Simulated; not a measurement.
Level of theory: DFT PBE, scalar-relativistic, plane waves, PAW. All cells share a 420 eV cutoff and Γ-centred k meshes spaced at most about 0.3 Å⁻¹ (about 0.25 or finer for metals, 2π included). No spin polarisation.

These are static total energies at zero pressure.

Compare these two cells of Ti₂C, each relaxed at this level.

1.

Space group P6_3mc (No. 186). a = 3.073 Å, b = 3.073 Å, c = 9.766 Å, α = 90.00°, β = 90.00°, γ = 120.00°
| atom | site | symmetry | x | y | z |
| --- | --- | --- | --- | --- | --- |
| Ti | 2a | 3m. | 0.0000 | 0.0000 | 0.6212 |
| Ti | 2b | 3m. | 0.6667 | 0.3333 | 0.3856 |
| C | 2b | 3m. | 0.3333 | 0.6667 | 0.5051 |

2.

Space group Pmmn:1 (No. 59). a = 3.076 Å, b = 4.275 Å, c = 6.059 Å, α = 90.00°, β = 90.00°, γ = 90.00°
```json
{"atom": "Ti", "site": "2b", "symmetry": "mm2", "x": "0.0000", "y": "0.5000", "z": "0.6321"}
{"atom": "Ti", "site": "2b", "symmetry": "mm2", "x": "0.0000", "y": "0.5000", "z": "0.1074"}
{"atom": "C", "site": "2a", "symmetry": "mm2", "x": "0.5000", "y": "0.5000", "z": "0.8627"}
```

**Question.** Which would you expect to be lower, and how large is the difference?

**Answer.** They are level within the accuracy (3 meV/atom apart, with cell 1 the lower in these runs). Cell 1 has space group P6_3mc (No. 186), 13.3 Å³/atom and no gap on its mesh; cell 2 has space group Pmmn (No. 59), 13.3 Å³/atom and no gap. Counting C atoms around Ti (those within 1.25 times the shortest such distance or 1.15 times the sum of covalent radii; a slash parts the counts of unlike sites), cell 1 has Ti 3 and cell 2 has Ti 2/4. In cell 1, Ti on its first site has 3 C at 2.11 Å and 12 Ti at 2.91–3.13 Å; Ti on its second site has 3 C at 2.12 Å and 12 Ti at 2.91–3.13 Å; C is surrounded by 6 Ti at 2.11–2.12 Å. In cell 2, around Ti on its first site lie 2 C at 2.08 Å, 1 Ti at 2.88 Å and 11 Ti at 3.07–3.18 Å; Ti on its second site has 4 C at 2.14–2.15 Å and 12 Ti at 2.88–3.18 Å; C is surrounded by 6 Ti at 2.08–2.15 Å. Origin: cell 1, invented; cell 2, invented, then shaken at random and relaxed again. The lowest form computed isn't among them: it has space group Fd-3m (No. 227), 13.4 Å³/atom, is reached from a Materials Project cell and lies 41 meV/atom below the best shown. Checks on cell 2: no imaginary mode on a 2×2×1 q mesh.

For metals, differences of a few meV/atom aren't resolved. Cells relaxed within their symmetry can be saddle points. Some structure types and database cells were kept out of the candidates from the start, so a known form may be missing.
